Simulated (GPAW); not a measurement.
Input of a GPAW 26.7.0 run:

File run.py:

```python
from ase.filters import FrechetCellFilter
from ase.io import read, write
from ase.optimize import BFGS
from gpaw import GPAW, PW, setup_paths

setup_paths.insert(0, '.')

atoms = read('POSCAR')

calc = GPAW(mode=PW(800),
            xc='GGA_X_PBEINT+GGA_C_PBEINT',
            kpts={'size': (4, 4, 6), 'gamma': True},
            occupations={'name': 'fermi-dirac', 'width': 0.05},
            nbands=43,
            convergence={'density': 1e-06, 'energy': 1e-06, 'eigenstates': 1e-10},
            maxiter=150,
            txt='gpaw.txt')
atoms.calc = calc
opt = BFGS(FrechetCellFilter(atoms), trajectory='relax.traj', logfile='-')
done = opt.run(fmax=0.02, steps=60)
calc.write('gs.gpw')
write('result.traj', atoms)
print('Converged:', done)
print('Cell:', atoms.cell.cellpar().round(4))
print('Volume:', round(atoms.get_volume(), 4))
print(atoms.get_scaled_positions().round(5))
```

File POSCAR:

```
TiO2
1.0
    4.5998373239      0.0000000000      0.0000000000
    0.0000000000      4.5998373239      0.0000000000
    0.0000000000      0.0000000000      2.9592135600
Ti O
2 4
Direct
    0.0000000000      0.0000000000      0.5000000000
    0.5000000000      0.5000000000      0.0000000000
    0.3043213200      0.3043213200      0.5000000000
    0.1956786800      0.8043213200      0.0000000000
    0.8043213200      0.1956786800      0.0000000000
    0.6956786800      0.6956786800      0.5000000000
```

Potentials or basis: PAW data sets generated in the run's folder for this functional, pw.

Run with:

```console
$ gpaw-setup -f GGA_X_PBEINT+GGA_C_PBEINT O Ti
$ OMP_NUM_THREADS=1 python run.py
```

(1) Predict the band gap on the k mesh.

(2) What does it give for the relaxed volume?

## Answers

(1) 1.86 eV, direct.

(2) 10.51 Å³/atom.

Caveat: the k mesh is coarse; the real-space grid changes only in steps as the cell moves.

Run time: the PBEint cell relaxation behind this (6 atoms in its input) took 6.9 min of wall time on one thread of Arm Neoverse V1. The host was shared with other jobs, which can slow a run.
